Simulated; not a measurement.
MoS2 with vanadium replacing Mo: Gradients around a point defect

Defect: vanadium replacing Mo, cell charge -1, 54 atoms; a supercell of MoS2 (space group P6_3/mmc) built from a COD entry, with the ions relaxed around the defect (PBE).

```xyz
54
Lattice="9.4200 0.0000 0.0000 -4.7100 8.1580 0.0000 0.0000 0.0000 12.5300" Properties=species:S:1:pos:R:3 pbc="T T T"
V     0.0000    1.8129    3.1325
Mo   -1.5710    4.5331    3.1325
Mo   -3.1397    7.2502    3.1325
Mo    3.1413    1.8133    3.1325
Mo    1.5710    4.5331    3.1325
Mo    0.0000    7.2515    3.1325
Mo    6.2787    1.8133    3.1325
Mo    4.7100    4.5322    3.1325
Mo    3.1397    7.2502    3.1325
Mo    1.5698    0.9066    9.3975
Mo    0.0000    3.6255    9.3975
Mo   -1.5704    6.3449    9.3975
Mo    4.7100    0.9069    9.3975
Mo    3.1397    3.6256    9.3975
Mo    1.5704    6.3449    9.3975
Mo    7.8502    0.9066    9.3975
Mo    6.2803    3.6256    9.3975
Mo    4.7100    6.3454    9.3975
S     0.0000    1.8129    7.8230
S    -1.5696    4.5318    7.8229
S    -3.1401    7.2520    7.8229
S     3.1395    1.8127    7.8229
S     1.5696    4.5318    7.8229
S     0.0000    7.2515    7.8235
S     6.2805    1.8127    7.8229
S     4.7100    4.5322    7.8234
S     3.1401    7.2520    7.8229
S     1.5324    0.9281    1.5909
S     0.0000    3.5824    1.5909
S    -1.5692    6.3456    1.5588
S     4.7100    0.9055    1.5588
S     3.1381    3.6246    1.5616
S     1.5692    6.3456    1.5588
S     7.8876    0.9281    1.5909
S     6.2819    3.6246    1.5616
S     4.7100    6.3473    1.5616
S     0.0000    1.8129   10.9720
S    -1.5696    4.5318   10.9721
S    -3.1401    7.2520   10.9721
S     3.1395    1.8127   10.9721
S     1.5696    4.5318   10.9721
S     0.0000    7.2515   10.9715
S     6.2805    1.8127   10.9721
S     4.7100    4.5322   10.9716
S     3.1401    7.2520   10.9721
S     1.5324    0.9281    4.6741
S     0.0000    3.5824    4.6741
S    -1.5692    6.3456    4.7062
S     4.7100    0.9055    4.7062
S     3.1381    3.6246    4.7034
S     1.5692    6.3456    4.7062
S     7.8876    0.9281    4.6741
S     6.2819    3.6246    4.7034
S     4.7100    6.3473    4.7034
```

Atom numbers follow the list; atoms alike are taken as one site, whose name carries the number of the first.

The defect sits at fractional position (0.1111, 0.2222, 0.2500).

All values are calculated (DFT, PBE, plane waves and PAW (field gradients read without the response of the frozen cores, which leaves them typically 4 to 6 % off), scalar-relativistic, 420 eV cutoff, Γ-centred 3×3×2 k-points, Fermi–Dirac smearing 0.01 eV, cell charge -1), not measured.

Conventions: |V_zz| ≥ |V_yy| ≥ |V_xx|, η = (V_xx − V_yy)/V_zz, C_Q = eQV_zz/h.

Moments used: Q(51V) = -52.00 mb; Q(33S) = -69.40 mb; Q(95Mo) = -22.00 mb.

(1) List the sites by distance from the defect with their parameters.

Results:

(1) The run is not spin-polarised.

```json
{"site": "V", "atoms alike": "1", "distance (Å)": "0.00", "to the next image (Å)": "9.42", "V_zz (10²¹ V/m²)": "-4.03", "η": "0.00", "C_Q (MHz)": "5.06"}
{"site": "S28", "atoms alike": "6", "distance (Å)": "2.35", "to the next image (Å)": "8.09", "V_zz (10²¹ V/m²)": "-5.45", "η": "0.33", "C_Q (MHz)": "9.14"}
{"site": "Mo2", "atoms alike": "6", "distance (Å)": "3.14", "to the next image (Å)": "6.28", "V_zz (10²¹ V/m²)": "-7.04", "η": "0.24", "C_Q (MHz)": "3.75"}
{"site": "S32", "atoms alike": "6", "distance (Å)": "3.95", "to the next image (Å)": "6.72", "V_zz (10²¹ V/m²)": "-4.85", "η": "0.06", "C_Q (MHz)": "8.14"}
{"site": "S19", "atoms alike": "2", "distance (Å)": "4.69", "to the next image (Å)": "7.84", "V_zz (10²¹ V/m²)": "-5.18", "η": "0.00", "C_Q (MHz)": "8.70"}
{"site": "S30", "atoms alike": "6", "distance (Å)": "5.05", "to the next image (Å)": "5.05", "V_zz (10²¹ V/m²)": "-4.94", "η": "0.08", "C_Q (MHz)": "8.29"}
{"site": "S24", "atoms alike": "4", "distance (Å)": "7.18", "to the next image (Å)": "7.18", "V_zz (10²¹ V/m²)": "-5.15", "η": "0.00", "C_Q (MHz)": "8.64"}
{"site": "Mo12", "atoms alike": "3", "distance (Å)": "7.89", "to the next image (Å)": "7.89", "V_zz (10²¹ V/m²)": "-7.26", "η": "0.00", "C_Q (MHz)": "3.86"}
```

The nearest sites are listed, then the nearest (where missing) and the farthest of each element: 8 of 13 sites, with |V_zz| up to 7.29 on the others.

In the pure host the sites of Mo and S aren't cubic and carry a gradient already, which isn't given here, so their values aren't the defect's effect alone.

The impurity has 6 S at 2.35 Å.

The defect repeats with the cell of 54 atoms, so it feels its images. S30, S24 and Mo12 lie about as near to a second image as to the first, so V_zz and η there (zeros too) aren't those beside a lone defect. The relaxation keeps the site symmetry -6m2 of the start, so the impurity can't leave its site; a start off the site could end lower. A uniform background compensates the cell's charge. Without spin–orbit coupling (the program notes it for Mo) the gradients can shift by some per cent, and by up to a factor of two as the program warns.

The relaxation (4 steps) took 2.8 min of wall time (10 min of CPU time) and 6.1 GiB at its peak, on 4 threads of Intel Xeon Platinum 8375C CPU @ 2.90GHz (Ice Lake) (x86_64; 16 cores open to the job, memory cap 8.0 GiB, no GPU), a shared host with a load of 0.5 a core.
